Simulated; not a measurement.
# CdS: what changed settings do

All trials start from this input:

```yaml
crystal:
  lattice:
    - [0.0, 2.9429534649, 2.9429534649]
    - [2.9429534649, 0.0, 2.9429534649]
    - [2.9429534649, 2.9429534649, 0.0]
  atoms:
    - { symbol: Cd, position: [0.0, 0.0, 0.0] }
    - { symbol: S, position: [0.25, 0.25, 0.25] }
basis:
  ecutwfc: 420
kpoints:
  mp_grid: { grid: [4, 4, 4] }
hamiltonian:
  xc: pbe
scf:
  occupations: { method: gaussian, width: 0.1 }
output:
  forces: true
  stress: true
  eigenvalues: true
```

Command:

```bash
dft run input.yaml --threads 1 --pin off --max-ram 1331MiB --backend cpu --events-out ev --progress --plain --runs-dir out
```

The run converges in 6 SCF iterations on 8 irreducible k-points: pressure 1.30 GPa, gap on the sampled k-points 1.08 eV.

Settings here are deliberately varied, not converged. Each trial's input is given as a difference from the reference's; energies are extrapolated to zero smearing where there is one, and pressure is positive in compression.

Trial 1:

```diff
 scf:
+  max_iter: 76
+md:
+  n_steps: 4
+  timestep: 1.0
+  ensemble: nvt_langevin
```

The program refuses the input:

```text
Error: invalid value for `md.temperature`: is required — the nvt_* ensembles, npt_langevin and the maxwell_boltzmann velocity draw need a target temperature in K
```

Trial 2:

```diff
 basis:
-  ecutwfc: 420
+  ecutwfc: "0.4 keV"
 hamiltonian:
+  dispersion: vdw-df
 scf:
+  max_iter: 60
+magnetization:
+  spin_polarized: true
```

The program refuses the input:

```text
Error: YAML parse error: error: line 10 column 12: unknown unit factor `keV`
```

Next try, with these keys changed back:

```diff
 basis:
-  ecutwfc: "0.4 keV"
+  ecutwfc: 420
```

The program refuses the input:

```text
Error: YAML parse error: error: line 15 column 15: hamiltonian.dispersion: `vdw-df` is not `none`, `rvv10`, `d3bj`, `d3bjatm`, `d4` or a map `{method: …, s8: …, a1: …, a2_bohr: …}` (numbers without units, a2 in bohr) or `{method: …, functional: …}`
```

Next try, with these keys changed back:

```diff
 hamiltonian:
-  dispersion: vdw-df
```

The run converges in 9 SCF iterations on 8 irreducible k-points: the reference's energy to 0.01 meV per atom, pressure 1.30 GPa, gap on the sampled k-points 1.08 eV, cell moment 0.00 μB. It warns that no starting moments were given.

Trial 3:

```diff
 basis:
-  ecutwfc: 420
+  ecutwfc: "37 Ry"
 hamiltonian:
+  dispersion: rvv10
 scf:
-  occupations: { method: gaussian, width: 0.1 }
+  occupations: { method: tetrahedron }
+  max_iter: 90
```

The program refuses the input:

```text
Error: inconsistent input (hamiltonian.dispersion, hamiltonian.xc): `dispersion: rvv10` has no transferable b for PBE exchange — Sabatini et al. (2013) fitted b=6.3 to rPW86, and the PBE refits of Peng & Perdew (2017) are task-dependent (b=6.6 S22 / b=10.0 layered). Use `xc: {exchange: rpw86 …
```

Next try, with these keys changed back:

```diff
 hamiltonian:
-  dispersion: rvv10
```

The run converges in 6 SCF iterations on 8 irreducible k-points: energy 1.22 meV per atom below the reference, pressure 1.30 GPa, gap on the sampled k-points 1.08 eV. It warns that the printed bands weren't solved further after the SCF; that forces and stress under tetrahedra may miss the energy's slope.

Trial 4:

```diff
 basis:
-  ecutwfc: 420
+  ecutwfc: 310
 hamiltonian:
-  xc: pbe
+  xc: lda
 scf:
-  occupations: { method: gaussian, width: 0.1 }
+  occupations: { method: tetrahedron }
+  self_checks: high
+  max_iter: 99
+nspin: 2
```

The program refuses the input:

```text
Error: YAML parse error: error: line 23 column 1: unknown field `nspin`, expected one of crystal, accuracy, basis, kpoints, hamiltonian, magnetization, projection, total_charge, correlation, batch, efield, external_charges, scf, relax, neb, saddle, md, ramp, phonons, dielectric, real_time, elastic, magnetic_configurations, gw, evaluate, workflow, output, checkpoint, execution
```

Next try, without the unknown key:

```diff
-nspin: 2
```

The run converges in 7 SCF iterations on 8 irreducible k-points: pressure -3.71 GPa, gap on the sampled k-points 0.79 eV. It warns that the printed bands weren't solved further after the SCF; that the cutoff lies under the recommended one, 420 eV for these potentials; that forces and stress under tetrahedra may miss the energy's slope.

Trial 5:

```diff
 basis:
-  ecutwfc: 420
+  ecutwfc: 200
 scf:
+  eigensolver: { kind: davidson, full_accuracy: true }
+  max_iter: 75
```

The run converges in 8 SCF iterations on 8 irreducible k-points: energy 6.70 eV per atom above the reference, pressure 1.55 GPa (unreliable at so low a cutoff), gap on the sampled k-points 1.13 eV. It warns that the cutoff lies under the recommended one, 420 eV for these potentials.

Trial 6:

```diff
 basis:
-  ecutwfc: 420
+  ecutwfc: "27 Ry"
```

The run converges in 6 SCF iterations on 8 irreducible k-points: energy 1.02 meV per atom above the reference, pressure 1.30 GPa, gap on the sampled k-points 1.08 eV. It warns that the cutoff lies under the recommended one, 420 eV for these potentials.

Trial 7:

```diff
 basis:
-  ecutwfc: 420
+  precision: f64
 kpoints:
-  mp_grid: { grid: [4, 4, 4] }
+  mp_grid: { grid: [2, 2, 5] }
 scf:
+  lower_state_search: "off"
+  max_iter: 100
```

The run converges in 7 SCF iterations on 9 irreducible k-points: energy 205 meV per atom above the reference, pressure 2.74 GPa, largest force 0.260 eV/Å, gap on the sampled k-points 1.00 eV. It warns that the mesh lowers the symmetry.

Trial 8:

```diff
 hamiltonian:
+  hubbard: { sites: [{ species: Cd, l: d, u: 5.2, j: 0.34 }] }
 scf:
-  occupations: { method: gaussian, width: 0.1 }
+  occupations: { method: fermi_dirac, width: "1000 K" }
```

The run converges in 7 SCF iterations on 8 irreducible k-points: pressure 1.73 GPa, gap on the sampled k-points 1.22 eV. Under a U the state reached may not be the lowest.